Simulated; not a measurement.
Input and command of a calculation (plane waves; scalar-relativistic PAW potentials unless the input names others):

```yaml
crystal:
  lattice:
    - [3.1491561735, -0.0004442482, -0.0006283697]
    - [-1.5749590336, 2.7278318982, -0.000233573]
    - [-0.0049501899, -0.0049346193, 24.1811988733]
  atoms:
    - { symbol: Mo, position: [0.3307013345, 0.6642213721, 0.1249887669] }
    - { symbol: Mo, position: [0.3327089169, 0.6678141121, 0.6250359435] }
    - { symbol: Mo, position: [0.6681611243, 0.3326682778, 0.3749543912] }
    - { symbol: Mo, position: [0.6684263151, 0.3352947605, 0.8750214558] }
    - { symbol: S, position: [0.3345241104, 0.6657453093, 0.3101993553] }
    - { symbol: S, position: [0.3348269612, 0.6684405859, 0.8102676096] }
    - { symbol: S, position: [0.6636707613, 0.330647743, 0.0602351997] }
    - { symbol: S, position: [0.665690381, 0.3342214098, 0.5602804931] }
    - { symbol: S, position: [0.335197205, 0.6662728665, 0.4397094082] }
    - { symbol: S, position: [0.3354410691, 0.6688556447, 0.9397739997] }
    - { symbol: S, position: [0.6643183629, 0.3310857811, 0.1897429211] }
    - { symbol: S, position: [0.6663334583, 0.3347321373, 0.6897904558] }
basis:
  ecutwfc: 420
kpoints:
  mp_grid: { grid: [12, 12, 1] }
hamiltonian:
  xc: pbe
  dispersion: d3bj
  pseudopotentials: { kind: nc }
scf:
  occupations: { method: gaussian, width: 0.05 }
  max_iter: 100
output:
  forces: true
  eigenvalues: true
  stress: true
magnetization:
  spin_polarized: true
  spin_orbit: true
```

```bash
dft run input.yaml --threads 2 --pin off --max-ram 5120MiB --backend cpu --events-out ev --progress --plain --runs-dir out
```

Problem. What is wrong with this input?

Solution. The program refuses it, because of spin-orbit coupling on scalar files and without noncollinear: true (magnetization: not typed → {"spin_polarized": true, "spin_orbit": true}; hamiltonian.pseudopotentials: not typed → {"kind": "nc"}). Without those keys it is accepted.

Abridged log:
```
Error: 2 input errors — fix all and re-run
  1. inconsistent input (magnetization.spin_orbit, magnetization.noncollinear): true requires noncollinear: true — spin–orbit coupling acts on 2-spinor wavefunctions; set both flags
  2. inconsistent input (magnetization.spin_orbit, hamiltonian.pseudopotentials.kind): true requires a fully-relativistic hamiltonian.pseudopotentials.kind (nc_fr or paw_fr), or kind: all_electron without datasets and paw, which then solves Dirac's equation on LAPW. paw_fr resolves this project's PAW files (source: dft) by j as it reads them
```